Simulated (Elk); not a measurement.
## Deep levels in TmN

```
Tm N
1.0
     0.00000    2.40450    2.40450
     2.40450    0.00000    2.40450
     2.40450    2.40450    0.00000
Tm N
1 1
Direct
  0.00000 0.00000 0.00000
  0.50000 0.50000 0.50000
```

Atom numbers follow the list: Tm1, N2.

The geometry is COD entry 9008751, unchecked; take it as a test cell.

Where the f shell is localised, expect the real compound to differ from this run without U.

Runs of this kind can end on a higher state of the open shell or of the magnetic order, so this needn't be the ground state of the method.

The calculation used DFT, PBE, all-electron APW+lo, Dirac cores, scalar-relativistic bands in Elk 11.2.3 with local patches.

Numerical set-up: a Γ-centred 10×10×10 k mesh, Fermi–Dirac smearing of 0.0272 eV, R·Kmax = 8 on the mean sphere radius, lmax = 10, spin-polarised from start moments Tm1 up, ending with a cell moment of 1.90 μB; no run of a second program bears this one out, and levels, gaps and moments can depend on Elk's basis and start.

Levels are Kohn–Sham eigenvalues in eV below the Fermi level. Cores are solved by the Dirac equation on point nuclei, without Breit or QED terms; the bands are scalar-relativistic. These are initial-state values: measured binding energies are usually larger (except deep s levels of the heaviest atoms), while splittings and shifts carry over better.

Tm1 (sphere radius 2.54 bohr, 66.94 e inside): 1s 59218.1, 2s 9984.0, 2p1/2 9515.2, 2p3/2 8535.0, 3s 2243.3, 3p1/2 2037.3, 3p3/2 1830.30, 3d3/2 1479.18, 3d5/2 1433.96, 4s 441.00, 4p1/2 358.13, 4p3/2 311.31, 4d3/2 175.04, 4d5/2 166.50
N2 (sphere radius 1.63 bohr, 5.97 e inside): 1s 375.09

Time and hardware: a run of the Elk calculation behind this (2 atoms in its input) took 4.8 min of wall time on one thread of Intel Xeon Platinum 8488C (Sapphire Rapids). Launch command: `OMP_NUM_THREADS=1 elk`. The host was shared with other jobs.
